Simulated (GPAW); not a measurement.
The system is Ti3Al.

```xyz
4
Lattice="0.0000 3.2318 3.2318 3.2318 0.0000 3.2318 3.2318 3.2318 0.0000" Properties=species:S:1:pos:R:3 pbc="T T T"
Ti    0.0000    0.0000    0.0000
Ti    1.6159    1.6159    1.6159
Ti    4.8477    4.8477    4.8477
Al    3.2318    3.2318    3.2318
```

The cell comes from a database or a generator and needn't be the stable form of this composition.

| Item | Value |
| --- | --- |
| Program | GPAW 26.7.0 |
| Task | relaxation of cell and atoms |
| Functional | PBEsol |
| Potentials or basis | PAW data sets generated in the run's folder for this functional |
| Cutoff | 600 eV |
| Basis | pw |
| k mesh | 7 × 7 × 7 |
| Occupations | fermi-dirac, width 0.05 eV |
| Spin | no spin polarisation |

At the start: pressure -5.1 GPa; volume 16.88 Å³/atom.

Problem. How do energy, volume and symmetry change on relaxing?

Solution. Over 4 steps the energy falls by 9.3 meV/atom and the volume is 16.13 Å³/atom (-4.4 %); space group Fm-3m (No. 225, to 0.05 Å).

The path:
```
step  energy change (eV)  largest force (eV/Å)  pressure (GPa)  volume (Å³)
   1              0.0000                0.0000           -5.07        67.51
   2             -0.0099                0.0000           -4.47        67.12
   3             -0.0366                0.0000            0.20        64.41
   4             -0.0371                0.0000           -0.01        64.52
```

Final structure:
```
Ti Al
1.0
     0.00000    3.18345    3.18345
     3.18345    0.00000    3.18345
     3.18345    3.18345    0.00000
Ti Al
3 1
Direct
  0.00000 0.00000 0.00000
  0.25000 0.25000 0.25000
  0.75000 0.75000 0.75000
  0.50000 0.50000 0.50000
```

Caveat: the real-space grid changes only in steps as the cell moves.

Timing: the PBEsol cell relaxation behind this (4 atoms in its input) took 2.9 min (wall time) on one thread of Arm Neoverse V1. The host was shared, so the time is rough.
